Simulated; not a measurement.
SrZn2Sb2:

```
Sb Sr Zn
1.0
     4.50000    0.00000    0.00000
    -2.25000    3.89711    0.00000
     0.00000    0.00000    7.71600
Sb Sr Zn
2 1 2
Direct
  0.66667 0.33333 0.73120
  0.33333 0.66667 0.26880
  0.00000 0.00000 0.00000
  0.66667 0.33333 0.36890
  0.33333 0.66667 0.63110
```

| Property | Result |
| --- | --- |
| Program | unnamed code |
| Task | single point |
| Functional | PBE |
| Potentials or basis | built-in PAW |
| Cutoff | 420 eV (not typed: the program's choice for these potentials) |
| k mesh | 7 × 7 × 4 |
| Occupations | fermi-dirac, width 0.05 eV |
| Spin | no spin polarisation |

On this cell: pressure 1.4 GPa; largest force 0.037 eV/Å; band gap on the k mesh none (metal or under the smearing width).

The same run follows on a disturbed copy (atoms moved at random, drawn with an rms of 0.05 Å):

```
CELL_PARAMETERS angstrom
4.50000 0.00000 0.00000
-2.25000 3.89711 0.00000
0.00000 0.00000 7.71600
ATOMIC_POSITIONS crystal
Sb 0.67185 0.33492 0.72768
Sb 0.32966 0.67047 0.26266
Sr 0.00195 0.00629 0.00175
Zn 0.66275 0.32645 0.37259
Zn 0.33892 0.66522 0.63123
```

Question: What does the disturbed cell give?

Answer: The energy (extrapolated to zero smearing) moves by +3.4 meV/atom; pressure 1.4 GPa; largest force 0.294 eV/Å; band gap on the k mesh none (metal or under the smearing width).

Forces in eV/Å, atoms in the order of the input:
```
Sb   0.010 -0.018  0.119
Sb   0.094 -0.135  0.244
Sr   0.002 -0.035 -0.096
Zn  -0.070  0.148 -0.207
Zn  -0.036  0.041 -0.060
```

Stress tensor (GPa, compression positive):
```
 1.53 -0.06  0.14
-0.06  1.66  0.07
 0.14  0.07  0.96
```

Time and hardware: of two timed runs behind this (PBE single point; inputs of 5 atoms), the shorter needed 4.5 s of wall time and the longer 19 s, on 2 threads of AMD EPYC 7B13 (Zen 3). Launch command: `dft run input.yaml --threads 2 --pin off --max-ram 5120MiB --backend cpu --events-out ev --progress --plain --runs-dir out`. The hosts were shared, so the times are rough. The program was a development build.
